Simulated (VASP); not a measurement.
# Settings for NaH: response to an epitaxial strain

NaH, Fm-3m (no. 225), 8 atoms in the cell. LDA, relaxations at fixed in-plane lattice; PAW potentials Na_pv, H (LDA set). VASP 6.6.1.

Wanted: D ln c / d ln a, c relaxed at each in-plane lattice within 0.03 d ln c / d ln a; biaxial modulus within 3 %.

D ln c / d ln a, c relaxed at each in-plane lattice: «no result» marks runs set aside, mostly because c didn't follow the strain when the relaxation stopped at once.

The series start from Cutoff ENCUT (eV): 350; k mesh: 4 × 4 × 4; EDIFFG: -0.002; Largest in-plane strain: 0.02. Each series keeps the choices made before it, and each single choice may use up half of a tolerance. Times cover all steps of a run.

## Cutoff ENCUT (eV)

| Cutoff ENCUT (eV) | D ln c / d ln a, c relaxed at each in-plane lattice (d ln c / d ln a) | Biaxial modulus (GPa) | Time (s) |
|---|---|---|---|
| 250 | -0.308 | 72.93 | 54 |
| 300 | -0.437 | 67.44 | 70 |
| 350 | -0.456 | 66.99 | 69 |
| 400 | -0.446 | 65.81 | 83 |
| 450 (reference) | -0.461 | 64.17 | 97 |

Chosen: 450; the next looser run is off by more than half of the tolerance, so convergence isn't shown beyond this value.

## k mesh

| k mesh | D ln c / d ln a, c relaxed at each in-plane lattice (d ln c / d ln a) | Biaxial modulus (GPa) | Time (s) |
|---|---|---|---|
| 2 × 2 × 2 | -0.466 | 63.23 | 50 |
| 3 × 3 × 3 | -0.460 | 63.98 | 53 |
| 4 × 4 × 4 | -0.461 | 64.17 | 97 |
| 5 × 5 × 5 | -0.460 | 64.13 | 96 |
| 6 × 6 × 6 (reference) | -0.461 | 64.2 | 164 |

Chosen: 3 × 3 × 3, the loosest value from which every tighter one stays within half of the tolerance.

## EDIFFG

| EDIFFG | D ln c / d ln a, c relaxed at each in-plane lattice (d ln c / d ln a) | Biaxial modulus (GPa) |
|---|---|---|
| -0.05 | no result | no result |
| -0.02 | no result | no result |
| -0.01 | -0.404 | 64.78 |
| -0.005 | -0.419 | 64.56 |
| -0.002 | -0.460 | 63.98 |
| -0.0005 (reference) | -0.469 | 63.87 |

Chosen: -0.002.

## Largest in-plane strain

| Largest in-plane strain | D ln c / d ln a, c relaxed at each in-plane lattice (d ln c / d ln a) | Biaxial modulus (GPa) | Time (s) |
|---|---|---|---|
| 0.03 | -0.459 | 64.46 | 56 |
| 0.02 | -0.460 | 63.98 | 53 |
| 0.01 | -0.456 | 63.59 | 51 |
| 0.005 (reference) | -0.474 | 63.38 | 48 |

Chosen: 0.005; the next looser run is off by more than half of the tolerance, so convergence isn't shown beyond this value.

## All choices together

| Input | D ln c / d ln a, c relaxed at each in-plane lattice (d ln c / d ln a) | Biaxial modulus (GPa) | Time (s) |
|---|---|---|---|
| only the atoms relax, so c stays (naive) | 0.000 | 73.16 | 42 |
| chosen settings | -0.474 | 63.38 | 48 |
| reference settings throughout | -0.468 | 63.92 | 160 |

The chosen settings stay within the tolerance of the reference run, but the reference itself isn't shown to be converged in: Cutoff ENCUT (eV), Largest in-plane strain.

The naive input against the chosen one: 4 × 4 × 4 k points instead of 3 × 3 × 3; ENCUT 350 instead of 450; ISIF 2 instead of 3; LATTICE_CONSTRAINTS left to the program instead of .FALSE. .FALSE. .TRUE..

## The input

INCAR.step1:
```
ALGO = Normal ; EDIFF = 1E-8
EDIFFG = -0.002 ; ENCUT = 450
GGA = CA ; IBRION = 2
ISIF = 3 ; ISMEAR = 0
KPAR = 4 ; LASPH = True
LCHARG = False ; LREAL = False
LWAVE = False ; NELM = 100
NSW = 60 ; POTIM = 0.5
PREC = Accurate ; SIGMA = 0.05
```

INCAR.step2, as INCAR.step1 but for:
```
+ LATTICE_CONSTRAINTS = .FALSE. .FALSE. .TRUE.
```

KPOINTS:
```
Automatic mesh
0
Gamma
  3 3 3
  0 0 0
```

POSCAR.step1:
```
NaH
1.0
    4.8800000000      0.0000000000      0.0000000000
    0.0000000000      4.8800000000      0.0000000000
    0.0000000000      0.0000000000      4.8800000000
Na H
4 4
Direct
    0.0000000000      0.0000000000      0.0000000000
    0.0000000000      0.5000000000      0.5000000000
    0.5000000000      0.0000000000      0.5000000000
    0.5000000000      0.5000000000      0.0000000000
    0.5000000000      0.0000000000      0.0000000000
    0.5000000000      0.5000000000      0.5000000000
    0.0000000000      0.0000000000      0.5000000000
    0.0000000000      0.5000000000      0.0000000000
```

POSCAR.step2:
```
NaH
1.0
    4.6843746492      0.0000000000      0.0000000000
    0.0000000000      4.6843746492      0.0000000000
    0.0000000000      0.0000000000      4.6843746492
Na H
4 4
Direct
    0.0000000000      0.0000000000      1.0000000000
    0.0000000000      0.5000000000      0.5000000000
    0.5000000000      0.0000000000      0.5000000000
    0.5000000000      0.5000000000      0.0000000000
    0.5000000000      0.0000000000      0.0000000000
    0.5000000000      0.5000000000      0.5000000000
    0.0000000000      0.0000000000      0.5000000000
    0.0000000000      0.5000000000      0.0000000000
```

POSCAR.step4:
```
NaH
1.0
    4.6609527759      0.0000000000      0.0000000000
    0.0000000000      4.6609527759      0.0000000000
    0.0000000000      0.0000000000      4.6843746492
Na H
4 4
Direct
    0.0000000000      0.0000000000      1.0000000000
    0.0000000000      0.5000000000      0.5000000000
    0.5000000000      0.0000000000      0.5000000000
    0.5000000000      0.5000000000      0.0000000000
    0.5000000000      0.0000000000      0.0000000000
    0.5000000000      0.5000000000      0.5000000000
    0.0000000000      0.0000000000      0.5000000000
    0.0000000000      0.5000000000      0.0000000000
```

POSCAR.step6:
```
NaH
1.0
    4.6726637125      0.0000000000      0.0000000000
    0.0000000000      4.6726637125      0.0000000000
    0.0000000000      0.0000000000      4.6843746492
Na H
4 4
Direct
    0.0000000000      0.0000000000      1.0000000000
    0.0000000000      0.5000000000      0.5000000000
    0.5000000000      0.0000000000      0.5000000000
    0.5000000000      0.5000000000      0.0000000000
    0.5000000000      0.0000000000      0.0000000000
    0.5000000000      0.5000000000      0.5000000000
    0.0000000000      0.0000000000      0.5000000000
    0.0000000000      0.5000000000      0.0000000000
```

POSCAR.step8:
```
NaH
1.0
    4.6960855858      0.0000000000      0.0000000000
    0.0000000000      4.6960855858      0.0000000000
    0.0000000000      0.0000000000      4.6843746492
Na H
4 4
Direct
    0.0000000000      0.0000000000      1.0000000000
    0.0000000000      0.5000000000      0.5000000000
    0.5000000000      0.0000000000      0.5000000000
    0.5000000000      0.5000000000      0.0000000000
    0.5000000000      0.0000000000      0.0000000000
    0.5000000000      0.5000000000      0.5000000000
    0.0000000000      0.0000000000      0.5000000000
    0.0000000000      0.5000000000      0.0000000000
```

POSCAR.step10:
```
NaH
1.0
    4.7077965224      0.0000000000      0.0000000000
    0.0000000000      4.7077965224      0.0000000000
    0.0000000000      0.0000000000      4.6843746492
Na H
4 4
Direct
    0.0000000000      0.0000000000      1.0000000000
    0.0000000000      0.5000000000      0.5000000000
    0.5000000000      0.0000000000      0.5000000000
    0.5000000000      0.5000000000      0.0000000000
    0.5000000000      0.0000000000      0.0000000000
    0.5000000000      0.5000000000      0.5000000000
    0.0000000000      0.0000000000      0.5000000000
    0.0000000000      0.5000000000      0.0000000000
```

Commands (each step's output is kept before the next begins):
```
cat potpaw_LDA.64/Na_pv/POTCAR potpaw_LDA.64/H/POTCAR > POTCAR
cp INCAR.step1 INCAR
cp POSCAR.step1 POSCAR
mpirun -np 4 vasp_std > vasp.out
# POSCAR: the relaxed cell with a and b scaled by 1
cp INCAR.step2 INCAR
cp POSCAR.step2 POSCAR
mpirun -np 4 vasp_std > vasp.out
cp CONTCAR POSCAR
mpirun -np 4 vasp_std > vasp.out
# POSCAR: the relaxed cell with a and b scaled by 0.995
cp POSCAR.step4 POSCAR
mpirun -np 4 vasp_std > vasp.out
cp CONTCAR POSCAR
mpirun -np 4 vasp_std > vasp.out
# POSCAR: the relaxed cell with a and b scaled by 0.9975
cp POSCAR.step6 POSCAR
mpirun -np 4 vasp_std > vasp.out
cp CONTCAR POSCAR
mpirun -np 4 vasp_std > vasp.out
# POSCAR: the relaxed cell with a and b scaled by 1.0025
cp POSCAR.step8 POSCAR
mpirun -np 4 vasp_std > vasp.out
cp CONTCAR POSCAR
mpirun -np 4 vasp_std > vasp.out
# POSCAR: the relaxed cell with a and b scaled by 1.005
cp POSCAR.step10 POSCAR
mpirun -np 4 vasp_std > vasp.out
cp CONTCAR POSCAR
mpirun -np 4 vasp_std > vasp.out
```

The chosen input took VASP 6.6.1 48 s on 4 cores (AMD EPYC 9R45 (Zen 5)), a shared host.
